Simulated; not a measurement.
The cell is VAg3O4 (C2/c) from a database structure; cell and atoms were relaxed with r2SCAN. The symmetry is C2/c (No. 15, monoclinic); conventional cell a = 10.085 Å, b = 4.984 Å, c = 10.206 Å, β = 115.7°, 14.45 Å³ an atom. Around V lie 4 O at 1.72–1.73 Å; around Ag lie 4 O at 2.16–2.53 Å; around Ag lie 4 O at 2.35–2.39 Å; around O lie 1 V at 1.73 Å and 3 Ag at 2.16–2.46 Å; around O lie 1 V at 1.72 Å and 3 Ag at 2.18–2.53 Å.

The questions ask for values computed with an electronic-structure code on this geometry. Non-magnetic throughout; all numbers are computed.

Given (6×6×4 mesh): The PBE gap is indirect, 0.89 eV (Γ–C (0.90 of the way from Γ) to Γ–C (0.30 of the way from Γ)), below the direct gap of 1.17 eV at Γ–C (0.50 of the way from Γ).

Question: What does PBE+SOC give for the gap (6×6×4 mesh)?

Answer: With PBE+SOC the valence top lies at Γ–C (0.90 of the way from Γ) and the conduction bottom at Γ–C (0.26 of the way from Γ), 0.88 eV higher; the smallest vertical gap, at Γ–C (0.50 of the way from Γ), is 1.16 eV. The gap differs by -0.01 eV from PBE's.

Question: What does r2SCAN give for the gap (6×6×4 mesh)?

Answer: With r2SCAN the valence top lies at Γ–C (0.90 of the way from Γ) and the conduction bottom at Γ–C (0.26 of the way from Γ), 1.16 eV higher; the smallest vertical gap, at Γ–C (0.50 of the way from Γ), is 1.48 eV. The gap differs by +0.27 eV from PBE's.

Question: What does HSE06 give for the gap (4×4×2 mesh)?

Answer: HSE06 gives an indirect gap of 2.05 eV, from Γ–C (0.90 of the way from Γ) to Γ; the least direct gap is 2.45 eV at Γ–C (0.50 of the way from Γ). The gap differs by +1.16 eV from PBE's.

Question: What does PBE0 give for the gap (4×4×2 mesh)?

Answer: PBE0 gives an indirect gap of 2.78 eV, from Γ–C (0.90 of the way from Γ) to Γ; the least direct gap is 3.18 eV at Γ–C (0.50 of the way from Γ). The gap differs by +1.89 eV from PBE's.

Only the levels marked +SOC include spin-orbit coupling.

Where an edge lies off the special points, it is a point of the mesh or the k point where a search put PBE's edge or least direct gap, reused for the other functionals, whose own edges may lie a little apart; PBE's own value is read along its path and can be a few hundredths of an eV high.

The meshes of the hybrids are coarse, so their gaps aren't converged to the digits shown.

Run times: 7 timed runs behind this (inputs of 16 atoms) took 15 s to 3.7 min of wall time each (median 59 s), on one NVIDIA H100 GPU, with 2 threads of AMD EPYC 7R13 (Zen 3). Among them: PBE band structure, 15 s; r2SCAN single point, 27 s; r2SCAN relaxation, 44 s; PBE relaxation, 71 s; PBE0 single point, 3.3 min; HSE06 single point, 3.7 min. Each time covers all that its run computed. The hosts were shared with other jobs. The program was a development build.
